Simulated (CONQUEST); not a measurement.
Runs of CONQUEST 1.3 on InAs. It takes space group P6_3mc (No. 186, hexagonal). The conventional cell has a = 4.311 Å, b = 4.311 Å, c = 7.089 Å, α = 90.00°, β = 90.00°, γ = 120.00°. In (site symmetry 3m) is surrounded by 4 As at 2.64 to 2.65 Å. Around As (site symmetry 3m) lie 4 In at 2.64 to 2.65 Å. Measurements of this composition are mostly on another form, of space group No. 216.

| task | level | potentials or basis | cell | k mesh | gap on the mesh (eV) | pressure (GPa) | largest force (eV/Å) |
| --- | --- | --- | --- | --- | --- | --- | --- |
| single point | PBE | PseudoDojo NC PBE, SZP, grid cutoff 120 Ha | as given | 5 × 3 × 3 | none | 4.5 | (a) |
| single point | PBE | PseudoDojo NC PBE, DZP, grid cutoff 200 Ha | atoms moved at random, drawn with an rms of 0.05 Å | 5 × 3 × 3 | 0.05 | 2.5 | 0.51 |
| single point | PBE | PseudoDojo NC PBE, DZ, grid cutoff 120 Ha | as given | 5 × 3 × 3 | none | 2.6 | 0.03 |
| single point | PBE | PseudoDojo NC PBE, DZP, grid cutoff 150 Ha | atoms moved at random, drawn with an rms of 0.05 Å | 5 × 3 × 3 | 0.05 | 2.6 | 0.51 |

Alike in all rows: no spin polarisation; smearing fermi-dirac 0.05 eV.

Task: Estimate the missing entries.

Result: (a) 0.04.

Caveats: the basis of atomic orbitals isn't converged, which shifts pressures, moduli and gaps; the atomic basis is small (some runs); spin-orbit coupling is left out, which moves the levels of the heavy elements (some runs); an odd mesh through Γ misses points on the zone boundary, where band edges often lie (some runs).

A k mesh can miss the band edges, and the runs leave out spin-orbit coupling on As, In.

A gap of «none» marks a metal or a gap under the smearing width.

Timing: 4 timed runs behind this (PBE single point) needed 51 s to 2.3 min of wall time each, on one thread of AMD EPYC 9R14 (Zen 4) or Intel Xeon Platinum 8488C (Sapphire Rapids). Launch command: `Conquest`. The hosts were shared with other jobs.
